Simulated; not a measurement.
# CrN (P1): convergence with wavefunction cutoff

Aim: find how far wavefunction cutoff must go before the results for CrN settle, at r2SCAN. This setting moves, with any that are tied to it; all else stays.

Everything below comes from runs of the program. Logs are shortened: lines on timing, memory, paths and dates and some standing lists are left out, and cuts for length are marked.

## 1. The cell of the first run

The typed cell holds 2 atoms: a = 2.672 Å, b = 2.672 Å, c = 2.579 Å, α = 90.00°, β = 90.00°, γ = 120.00°.

The cell comes from a database or a generator and needn't be the stable form of this composition.

The cell isn't the ideal one: atoms moved at random, drawn with an rms of 0.05 Å.

## 2. With wavefunction cutoff 200 eV

Input file input.yaml:

```yaml
crystal:
  lattice:
    - [2.6717856673, 0.0, 0.0]
    - [-1.3358928337, 2.3138342614, 0.0]
    - [0.0, 0.0, 2.57894308]
  atoms:
    - { symbol: Cr, position: [0.67117, 0.334628, 0.500601], spin: 3.0 }
    - { symbol: "N", position: [0.331342, 0.686713, 0.013401] }
hamiltonian:
  xc: r2scan
  pseudopotentials: { kind: paw }
magnetization:
  spin_polarized: true
kpoints:
  mp_grid: { grid: [8, 8, 7] }
scf:
  occupations: { method: gaussian, width: 0.05 }
output:
  forces: true
  stress: true
  eigenvalues: true
basis:
  ecutwfc: "200 eV"
```

Potentials or basis: built-in PAW.

Started as:

```sh
dft run input.yaml --threads 2 --pin off --max-ram 5632MiB --backend cpu --events-out ev --progress --plain --runs-dir out
```

Run time: 11 s. Hardware: 2 threads of Arm Neoverse V2, shared host; peak memory 0.32 GiB.

What came out:

* Free energy: -3758.0950 eV
* Pressure: -34.6 GPa
* Largest force: 1.857 eV/Å
* Band gap on the k mesh: none (metal or under the smearing width)
* Net moment: -0.04 μB per cell
* Absolute moment: 0.06 μB per cell
* Site moments: Cr -0.04; N +0.01 μB

## 3. With wavefunction cutoff 250 eV

Changes to input.yaml since step 2:

```diff
@@ -22,2 +22,2 @@
 basis:
-  ecutwfc: "200 eV"
+  ecutwfc: "250 eV"
```

Potentials or basis: built-in PAW.

Started as:

```sh
dft run input.yaml --threads 2 --pin off --max-ram 5632MiB --backend cpu --events-out ev --progress --plain --runs-dir out
```

Run time: 46 s. Hardware: 2 threads of Arm Neoverse V2, shared host; peak memory 0.47 GiB.

What came out:

* Free energy: -3766.0309 eV
* Pressure: -8.7 GPa
* Largest force: 0.860 eV/Å
* Band gap on the k mesh: none (metal or under the smearing width)
* Net moment: -0.02 μB per cell
* Absolute moment: 0.03 μB per cell

## 4. With wavefunction cutoff 300 eV

Changes to input.yaml since step 3:

```diff
@@ -22,2 +22,2 @@
 basis:
-  ecutwfc: "250 eV"
+  ecutwfc: "300 eV"
```

Started as:

```sh
dft run input.yaml --threads 2 --pin off --max-ram 5632MiB --backend cpu --events-out ev --progress --plain --runs-dir out
```

It took 17 s on 2 threads of Arm Neoverse V2, shared host; peak memory 0.36 GiB.

What came out:

| Property | Result |
| --- | --- |
| Free energy | -3767.9819 eV |
| Pressure | -3.8 GPa |
| Largest force | 0.845 eV/Å |
| Band gap on the k mesh | none (metal or under the smearing width) |
| Net moment | 0.15 μB per cell |
| Absolute moment | 0.23 μB per cell |
| Site moments | Cr +0.17; N -0.03 μB |

## 5. With wavefunction cutoff 350 eV

Changes to input.yaml since step 4:

```diff
@@ -22,2 +22,2 @@
 basis:
-  ecutwfc: "300 eV"
+  ecutwfc: "350 eV"
```

Started as:

```sh
dft run input.yaml --threads 2 --pin off --max-ram 5632MiB --backend cpu --events-out ev --progress --plain --runs-dir out
```

Run time: 19 s. Hardware: 2 threads of Arm Neoverse V2, shared host; peak memory 0.39 GiB.

Results:

```
Free energy            : -3768.3872 eV
Pressure               : -1.5 GPa
Largest force          : 0.919 eV/Å
Band gap on the k mesh : none (metal or under the smearing width)
Net moment             : 0.14 μB per cell
Absolute moment        : 0.20 μB per cell
Site moments           : Cr +0.15; N -0.03 μB
```

## 6. With wavefunction cutoff 400 eV

Changes to input.yaml since step 5:

```diff
@@ -22,2 +22,2 @@
 basis:
-  ecutwfc: "350 eV"
+  ecutwfc: "400 eV"
```

Potentials or basis: built-in PAW.

Started as:

```sh
dft run input.yaml --threads 2 --pin off --max-ram 5632MiB --backend cpu --events-out ev --progress --plain --runs-dir out
```

Wall time 24 s (2 threads of Arm Neoverse V2, shared host); peak memory 0.41 GiB.

The run converged. Its results:

```yaml
Free_energy: -3768.4554 eV
Pressure: -1.0 GPa
Largest_force: 0.928 eV/Å
Band_gap_on_the_k_mesh: none (metal or under the smearing width)
Net_moment: 0.14 μB per cell
Absolute_moment: 0.20 μB per cell
Site_moments: Cr +0.15; N -0.03 μB
```

## 7. With wavefunction cutoff 450 eV

Changes to input.yaml since step 6:

```diff
@@ -22,2 +22,2 @@
 basis:
-  ecutwfc: "400 eV"
+  ecutwfc: "450 eV"
```

Started as:

```sh
dft run input.yaml --threads 2 --pin off --max-ram 5632MiB --backend cpu --events-out ev --progress --plain --runs-dir out
```

It took 29 s on 2 threads of Arm Neoverse V2, shared host; peak memory 0.44 GiB.

It converged, with:

- Free energy: -3768.4668 eV
- Pressure: -1.1 GPa
- Largest force: 0.930 eV/Å
- Band gap on the k mesh: none (metal or under the smearing width)
- Net moment: 0.14 μB per cell
- Absolute moment: 0.21 μB per cell
- Site moments: Cr +0.15; N -0.03 μB

## 8. With wavefunction cutoff 500 eV

Changes to input.yaml since step 7:

```diff
@@ -22,2 +22,2 @@
 basis:
-  ecutwfc: "450 eV"
+  ecutwfc: "500 eV"
```

Started as:

```sh
dft run input.yaml --threads 2 --pin off --max-ram 5632MiB --backend cpu --events-out ev --progress --plain --runs-dir out
```

It took 30 s on 2 threads of Arm Neoverse V2, shared host; peak memory 0.46 GiB.

Results (log left out):

| Property | Result |
| --- | --- |
| Free energy | -3768.4700 eV |
| Pressure | -1.1 GPa |
| Largest force | 0.930 eV/Å |
| Band gap on the k mesh | none (metal or under the smearing width) |
| Net moment | 0.14 μB per cell |
| Absolute moment | 0.21 μB per cell |
| Site moments | Cr +0.15; N -0.03 μB |

## 9. With wavefunction cutoff 600 eV

Changes to input.yaml since step 8:

```diff
@@ -22,2 +22,2 @@
 basis:
-  ecutwfc: "500 eV"
+  ecutwfc: "600 eV"
```

Potentials or basis: built-in PAW.

Started as:

```sh
dft run input.yaml --threads 2 --pin off --max-ram 5632MiB --backend cpu --events-out ev --progress --plain --runs-dir out
```

Wall time 37 s (2 threads of Arm Neoverse V2, shared host); peak memory 0.54 GiB.

Results (log left out):

```
Free energy            : -3768.4730 eV
Pressure               : -1.1 GPa
Largest force          : 0.931 eV/Å
Band gap on the k mesh : none (metal or under the smearing width)
Net moment             : 0.14 μB per cell
Absolute moment        : 0.21 μB per cell
Site moments           : Cr +0.15; N -0.03 μB
```

## 10. With wavefunction cutoff 800 eV

Changes to input.yaml since step 9:

```diff
@@ -22,2 +22,2 @@
 basis:
-  ecutwfc: "600 eV"
+  ecutwfc: "800 eV"
```

Potentials or basis: built-in PAW.

Started as:

```sh
dft run input.yaml --threads 2 --pin off --max-ram 5632MiB --backend cpu --events-out ev --progress --plain --runs-dir out
```

Output:

```text
Warning: RAYON_NUM_THREADS=2 ignored (pool sized by the plan → 2); use --threads N
Engine: dft, aarch64-unknown-linux-gnu
Pseudopotentials: kind: paw
Pseudopotential: Cr, paw, valence charge 14, recommended cutoff 500 eV (meta_gga), Cr.paw
Pseudopotential: N, paw, valence charge 5, recommended cutoff 500 eV (meta_gga), N.paw
Functional definition: r2SCAN
  parameter k0 = 0.174
  parameter k1 = 0.065
  parameter a1 = 4.9479
  exchange = r2scan_x(k0 = k0, k1 = k1, a1 = a1)
  correlation = r2scan_c
Crystal: 2 atoms, lattice volume = 15.943 Å³
Basis set: ecut = 800 eV, 827 PW (Γ), exchange–correlation on 100×100×96 points (64 copies of the dense FFT grid, shifted against one another)
Bands: 15, of which v1, the nominal top of the filled ones, is band 10 counted from 1 (9 counted from 0)
Symmetry: 1 space group operations
Space group: P1 (ITA 1), of the structure as read, at distance tolerance 2.5e-5 Å
Magnetic group: BNS 1.1 (UNI 1), of the structure as read, at distance tolerance 2.5e-5 Å
k-points: 226 of 448 (time reversal used)
Non-local potential: Cr, projectors of the file, l = 0: 3, l = 1: 2, l = 2: 3, l = 3: 1
Non-local potential: N, projectors of the file, l = 0: 2, l = 1: 2, l = 2: 1
PAW form: soft (Blöchl's): semilocal exchange-correlation on the pseudo side does not see the compensation charge
PAW frozen core: Cr, regenerated for the run's functional (the file was generated under x = pbe(κ = 0.804, μ = 0.2195149727645171), c = pbe(β = 0.06672455060314922))
PAW frozen core: N, regenerated for the run's functional (the file was generated under x = pbe(κ = 0.804, μ = 0.2195149727645171), c = pbe(β = 0.06672455060314922))
PAW one-centre angular grid: Cr, 590 points (default); XC on 160 Gauss nodes
PAW one-centre angular grid: N, 302 points (default); XC on 160 Gauss nodes
Initial density: superposition of atomic densities (chi_scale 0.1, normalization cell, long waves kept (reshape's long-wave potential 0.00 eV rms))
Starting moments: Σ|m| = 3 μB on 1 of 2 sites
Initial wavefunctions: pseudopotential atomic-orbital guess
Functional: x = r2scan, c = r2scan; τ floored in thin density (d = 2e-4 eV/Å³)
SCF iter   1: F=—  HF=-3768.824998 eV  |F-HF|=—  |Δ(HF+E_count)|=         —  Δρ=1.16e-1 (↑1.16e-1 ↓7.77e-2)  dr2=4.73e0  dr2_τ=1.32e-1  dr2_m=4.07e-1  M=1.877 μB ∫|m|=2.176 μB  β_m=0.80  ethr=3.10e-3  ⟨swp⟩=4.5  Hψ=29917  notcnv=0
Mixer restart at iter 1: flushing history
preconditioner: auto → none  [metal: Δε(μ)=0.006 eV  Ē_g=14.089 eV  σ=0.050 eV  W_gap=0.06  n_scr=8 (ndim 8)  ℏωp=30.8 eV  f_vac=0.000  D(μ)=3.38/eV (n_scr^D=70)  sad-step TF]
SCF iter   2: F=—  HF=-3768.104377 eV  |F-HF|=—  |Δ(HF+E_count)|=   7.21e-1  Δρ=5.40e-2 (↑5.40e-2 ↓4.15e-2)  dr2=1.29e0  dr2_τ=9.62e-3  dr2_m=6.01e-2  M=1.619 μB ∫|m|=2.052 μB  β_m=1.00  ethr=3.10e-3  ⟨swp⟩=2.8  Hψ=15524  notcnv=0  defer=468  κ⁻¹=1.0e0(r=1)
SCF iter   3: F=—  HF=-3767.888665 eV  |F-HF|=—  |Δ(HF+E_count)|=   2.16e-1  Δρ=2.42e-2 (↑2.14e-2 ↓2.42e-2)  dr2=8.53e-2  dr2_τ=4.98e-3  dr2_m=2.45e-2  M=1.203 μB ∫|m|=1.824 μB  β_m=1.00  ethr=3.10e-3  ⟨swp⟩=3.0  Hψ=15020  notcnv=0  defer=485  κ⁻¹=5.8e-2(r=2)
SCF iter   4: F=—  HF=-3769.672107 eV  |F-HF|=—  |Δ(HF+E_count)|=         —  Δρ=1.51e-1 (↑1.51e-1 ↓1.34e-1)  dr2=1.20e-1  dr2_τ=9.61e-2  dr2_m=2.94e0  M=-0.112 μB ∫|m|=0.117 μB  β_m=1.00  ethr=4.49e-4  ⟨swp⟩=2.2  Hψ=11932  notcnv=0  defer=522
Mixer restart at iter 4: flushing history
[... 13 lines left out ...]
SCF iter  18: F=—  HF=-3768.475147 eV  |F-HF|=—  |Δ(HF+E_count)|=   1.60e-7  Δρ=5.76e-6 (↑5.76e-6 ↓5.47e-6)  dr2=3.95e-10  dr2_τ=1.60e-10  dr2_m=4.31e-9  M=0.140 μB ∫|m|=0.208 μB  β_m=1.00  ethr=1.28e-11  ⟨swp⟩=2.8  Hψ=11692  notcnv=0  defer=562  κ⁻¹=3.4e-5(r=8)
SCF iter  19: F=—  HF=-3768.475147 eV  |F-HF|=—  |Δ(HF+E_count)|=   2.33e-8  Δρ=2.85e-6 (↑2.85e-6 ↓2.76e-6)  dr2=1.14e-10  dr2_τ=4.13e-11  dr2_m=1.04e-9  M=0.140 μB ∫|m|=0.208 μB  β_m=1.00  ethr=2.08e-12  ⟨swp⟩=3.1  Hψ=13376  notcnv=0  defer=562  κ⁻¹=2.4e-5(r=8)
SCF iter  20: F=—  HF=-3768.475147 eV  |F-HF|=—  |Δ(HF+E_count)|=   9.67e-9  Δρ=5.39e-7 (↑5.39e-7 ↓5.20e-7)  dr2=3.50e-11  dr2_τ=2.16e-12  dr2_m=6.89e-12  M=0.140 μB ∫|m|=0.208 μB  β_m=1.00  ethr=1.00e-12  ⟨swp⟩=3.0  Hψ=13338  notcnv=0  defer=562  κ⁻¹=5.8e-6(r=8)
SCF iter  21: F=—  HF=-3768.475147 eV  |F-HF|=—  |Δ(HF+E_count)|=  3.10e-10  Δρ=1.98e-6 (↑1.81e-6 ↓1.98e-6)  dr2=1.68e-11  dr2_τ=1.83e-11  dr2_m=5.13e-10  M=0.140 μB ∫|m|=0.208 μB  β_m=1.00  ethr=1.00e-12  ⟨swp⟩=5.5  Hψ=27397  notcnv=0  κ⁻¹=3.0e-6(r=8)
SCF iter  22: F=-3768.475147 eV  HF=-3768.475147 eV  |F-HF|=1.17e-10  |Δ(HF+E_count)|=  9.61e-10  Δρ=4.94e-7 (↑4.94e-7 ↓3.83e-7)  dr2=4.16e-12  dr2_τ=1.01e-12  dr2_m=2.65e-11  M=0.140 μB ∫|m|=0.208 μB  ethr=1.00e-12  ⟨swp⟩=2.1  Hψ=12931  notcnv=0
SCF 1 converged in 22 iterations: F = -3768.475147 eV  dr2 = 4.16e-12
this state was not tested for a lower state beside it, because the mixer in use, unlike msr1, does not test its closes by its own steps (another_mixer; see scf.mixing.algorithm and scf.lower_state_search)
SCF converged after 22 iterations
Magnetization: 0.1399 μB (9.5699 up, 9.4301 down)
Absolute magnetization: 0.2075 μB (∫|ρ↑−ρ↓|, with the PAW one-centre terms)
Spin contamination: 0.0020 ħ² per cell (⟨S²⟩ above its minimum at these occupations)
Per-site moments (μB) at R_I (Å): [(0.15119428481319722, 0.8070672780995963), (-0.030350221269409245, 0.8070672780995963)]
Free energy (F): -3768.475147 eV
Harris-Foulkes:  -3768.475147 eV  (|F-HF|=1.17e-10)
Internal energy: -3768.473541 eV  (E = F + TS)
E sigma→0 (E₀):  -3768.474344 eV
Entropy (-TS):   -0.001606 eV (-0.803 meV/atom)
Fermi energy:    19.761492 eV
--- Per-component energies (eV) ---
  E_band       = -129.670771
  E_kinetic    = 477.525617
  E_local      = -1302.866852  (includes V_loc(G=0)·N_el)
  E_nonlocal   = 123.780485
  E_hartree    = 553.288779
  E_xc         = -198.471763
  E_vxc        = -286.271858  (∫ρ·V_xc dr)
  E_paw        = -1330.806587  (= ΣΔE_a)
  E_vpaw       = -265.764468  (= ΣTr[D̂ρ^β])
  E_aug_tail   = -0.000021  (compensation charges beyond the density's cutoff)
  E_vtau       = 17.348713  (kinetic-family band-sum trace: ∫τ·v_τ [+ j·A + Jᵃ·Aᵃ] dr)
  E_ewald      = -2090.621307
  E_core_change = -0.301892  (= ΣΔE_core)
  E_smearing   = -0.001606  (= −TS)
  E_closure    = -0.000000  (closes the sum)
  Σ components = -3768.475147   (vs F -3768.475147, Δ=0.00e0)
--- Forces (eV/Å), atoms counted from 1 ---
  atom   1  Cr    -0.56374479     0.60006993     0.43422933
  atom   2  N      0.56374197    -0.60007008    -0.43422736
  max |Σ_I F_I| component: 2.82e-6 eV/Å
--- Stress (GPa, compression-positive) ---
       -2.587906       0.090826      -0.679932
        0.090834      -2.136783       0.793783
       -0.679923       0.793798       1.396622
  P = ⅓ Tr σ = -1.1094 GPa (-11.094 kbar)
--- Band table (eV; the first three rows and the last of 452) ---
  k-point 0 ↑: bands = ["-56.0737", "-26.1536", "-25.8970", "-25.8536", "-0.1198", "14.7110", "14.8348", "15.4339", "16.9960", "19.8102", "19.9066", "21.8637", "22.3065", "26.0582", "35.9833"]
  k-point 1 ↑: bands = ["-56.0623", "-26.2538", "-25.8876", "-25.8450", "0.2514", "14.0835", "14.9512", "14.9721", "17.7709", "19.1305", "19.3928", "22.2484", "22.2785", "26.6671", "36.5001"]
  k-point 2 ↑: bands = ["-56.0367", "-26.4750", "-25.8664", "-25.8258", "1.2111", "11.8011", "15.1845", "15.5087", "18.3007", "18.5183", "19.1391", "21.8084", "22.3911", "28.0676", "35.5058"]
  k-point 225 ↓: bands = ["-55.6956", "-26.2821", "-26.0267", "-25.7295", "3.0246", "11.3277", "12.3373", "13.5446", "18.5595", "20.7735", "20.8815", "22.2592", "24.0891", "28.5063", "32.7709"]
```

Run time: 52 s. Hardware: 2 threads of Arm Neoverse V2, shared host; peak memory 0.63 GiB.

What came out:

```
Free energy            : -3768.4751 eV
Pressure               : -1.1 GPa
Largest force          : 0.931 eV/Å
Band gap on the k mesh : none (metal or under the smearing width)
Net moment             : 0.14 μB per cell
Absolute moment        : 0.21 μB per cell
Site moments           : Cr +0.15; N -0.03 μB
```

## 11. The series at a glance

| wavefunction cutoff | energy less the tightest run, at zero smearing (meV/atom) | pressure (GPa) | largest force (eV/Å) | absolute moment (μB) | SCF cycles | CPU time (s) | peak memory (GiB) |
| --- | --- | --- | --- | --- | --- | --- | --- |
| 200 eV | 5189.95 | -34.65 | 1.857 | 0.06 | 20 | 21 | 0.32 |
| 250 eV | 1222.09 | -8.70 | 0.860 | 0.03 | 45 | 90 | 0.47 |
| 300 eV | 246.65 | -3.81 | 0.845 | 0.23 | 22 | 33 | 0.36 |
| 350 eV | 43.99 | -1.51 | 0.919 | 0.20 | 21 | 37 | 0.39 |
| 400 eV | 9.88 | -1.04 | 0.928 | 0.20 | 22 | 46 | 0.41 |
| 450 eV | 4.17 | -1.07 | 0.930 | 0.21 | 22 | 55 | 0.44 |
| 500 eV | 2.58 | -1.09 | 0.930 | 0.21 | 22 | 59 | 0.46 |
| 600 eV | 1.09 | -1.10 | 0.931 | 0.21 | 22 | 71 | 0.54 |
| 800 eV | 0.00 | -1.11 | 0.931 | 0.21 | 22 | 100 | 0.63 |

Against the tightest run, the pressure stays within 0.1 GPa from 400 eV on; the largest force stays within 0.005 eV/Å from 400 eV on; the absolute moment stays within 0.02 μB from 300 eV on. Not settled before the last step: the energy (to 1 meV/atom). The tightest run that finished is the yardstick and may itself not be fully converged.

Caveats: the magnetic or orbital state may not be the lowest; the PAW data sets come from PBE, with cores solved anew for the run's functional, which leaves a small shift of forces and pressure; the starting moments weren't kept.
